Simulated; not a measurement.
The system is VPt3.

```
CELL_PARAMETERS angstrom
1.38518 0.79973 9.09513
-1.38518 0.79973 9.09513
0.00000 -1.59947 9.09513
ATOMIC_POSITIONS crystal
Pt 0.74386 0.74386 0.74386
Pt 0.50000 0.50000 0.50000
Pt 0.25614 0.25614 0.25614
V 0.00000 0.00000 0.00000
```

The cell comes from a database or a generator and needn't be the stable form of this composition.

| Property | Result |
| --- | --- |
| Program | unnamed code |
| Task | single point |
| Functional | PBE |
| Potentials or basis | built-in PAW |
| Cutoff | 420 eV (not typed: the program's choice for these potentials) |
| k mesh | 11 × 11 × 11 |
| Occupations | fermi-dirac, width 0.05 eV |
| Spin | collinear spin, ferromagnetic start |
| Starting moments | [0.0, 0.0, 0.0, 2.0] μB |

On this cell: pressure -1.0 GPa; largest force 0.053 eV/Å; net moment 0.00 μB per cell; band gap on the k mesh none (metal or under the smearing width).

The same run follows on a disturbed copy (atoms moved at random, drawn with an rms of 0.05 Å):

```
CELL_PARAMETERS angstrom
1.38518 0.79973 9.09513
-1.38518 0.79973 9.09513
0.00000 -1.59947 9.09513
ATOMIC_POSITIONS crystal
Pt 0.75666 0.73748 0.74038
Pt 0.48465 0.50472 0.50837
Pt 0.23526 0.26553 0.26418
V 0.00384 0.99133 0.00711
```

Question: What does the disturbed cell give?

Answer: The energy (extrapolated to zero smearing) moves by +4.8 meV/atom; pressure -1.3 GPa; largest force 0.390 eV/Å; net moment 0.00 μB per cell; band gap on the k mesh none (metal or under the smearing width).

Forces on the atoms (eV/Å):
```
Pt  -0.055 -0.072 -0.246
Pt   0.034  0.019  0.207
Pt   0.113  0.013  0.373
V   -0.091  0.039 -0.333
```

Stress tensor (GPa, compression positive):
```
-1.15 -0.09 -0.49
-0.09 -1.05 -0.25
-0.49 -0.25 -1.81
```

Caveats: the starting moments weren't kept.

Run times: of two timed runs behind this (PBE single point; inputs of 4 atoms), the shorter took 35 s of wall time and the longer 6.9 min, on 2 threads of Arm Neoverse V1. Launch command: `dft run input.yaml --threads 2 --pin off --max-ram 5120MiB --backend cpu --events-out ev --progress --plain --runs-dir out`. The hosts were shared, so the times are rough. The program was a development build.
